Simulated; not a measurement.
The system is Hf3Ge.

```
CELL_PARAMETERS angstrom
-2.09397 2.09397 4.63807
2.09397 -2.09397 4.63807
2.09397 2.09397 -4.63807
ATOMIC_POSITIONS crystal
Hf 0.50000 0.50000 0.00000
Hf 0.25000 0.75000 0.50000
Hf 0.75000 0.25000 0.50000
Ge 0.00000 0.00000 0.00000
```

The cell comes from a database or a generator and needn't be the stable form of this composition.

Base run:

| Item | Value |
| --- | --- |
| Program | unnamed code |
| Functional | PBEsol |
| Potentials or basis | all-electron LAPW, scalar-relativistic |
| Cutoff | 227 eV |
| Density cutoff | 907 eV |
| Basis error allowed | 0.002 eV/atom |
| k mesh | 9 × 9 × 9 |
| Occupations | fermi-dirac, width 0.05 eV |
| Spin | no spin polarisation |

Its results: pressure -4.6 GPa.

The run is repeated on the same cell with these changes: functional from PBEsol to LDA. What comes out?

Pressure -8.3 GPa.

LDA binds more tightly than PBEsol, so the same cell stands under less pressure.

Not every run made on this cell is shown here.

Wall time of the runs with 4 atoms in the input: PBEsol band structure, 86 s; LDA band structure, 89 s. They ran on 2 threads of Arm Neoverse V2. Each time covers all that its run computed. The hosts were shared, so the times are rough. The program was a development build.
